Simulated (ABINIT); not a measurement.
The system is CdAg.

```
Cd Ag
1.0
     3.33000    0.00000    0.00000
     0.00000    3.33000    0.00000
     0.00000    0.00000    3.33000
Cd Ag
1 1
Cartesian
  1.6650 1.6650 1.6650
  0.0000 0.0000 0.0000
```

* Program: ABINIT 10.8.3 (patched build)
* Task: single point
* Functional: PBE
* Potentials or basis: JTH PAW PBE v2.0
* Cutoff: 599 eV
* k mesh: 8 × 8 × 8
* Occupations: fermi-dirac, width 0.05 eV
* Spin: no spin polarisation

On this cell: pressure 4.4 GPa; largest force zero by symmetry; band gap on the k mesh none (metal or under the smearing width).

The same run follows on a disturbed copy (atoms moved at random, drawn with an rms of 0.05 Å):

```
Cd Ag
1.0
     3.33000    0.00000    0.00000
     0.00000    3.33000    0.00000
     0.00000    0.00000    3.33000
Cd Ag
1 1
Direct
  0.49928 0.49577 0.49634
  0.98901 0.00826 0.00710
```

Problem. What does the disturbed cell give?

Solution. The energy (extrapolated to zero smearing) moves by +4.1 meV/atom; pressure 4.6 GPa; largest force 0.257 eV/Å; band gap on the k mesh none (metal or under the smearing width).

Forces in eV/Å, atoms in the order of the input:
```
Cd  -0.136  0.165  0.143
Ag   0.136 -0.165 -0.143
```

Stress tensor (GPa, compression positive):
```
 4.56 -0.10 -0.09
-0.10  4.54  0.11
-0.09  0.11  4.56
```

Of two timed runs behind this (PBE single point; inputs of 2 atoms), the shorter took 26 s of wall time and the longer 3.1 min, on one thread of Arm Neoverse V1. Launch command: `abinit run.abi > log 2>&1`. The hosts were shared with other jobs, which can slow a run.
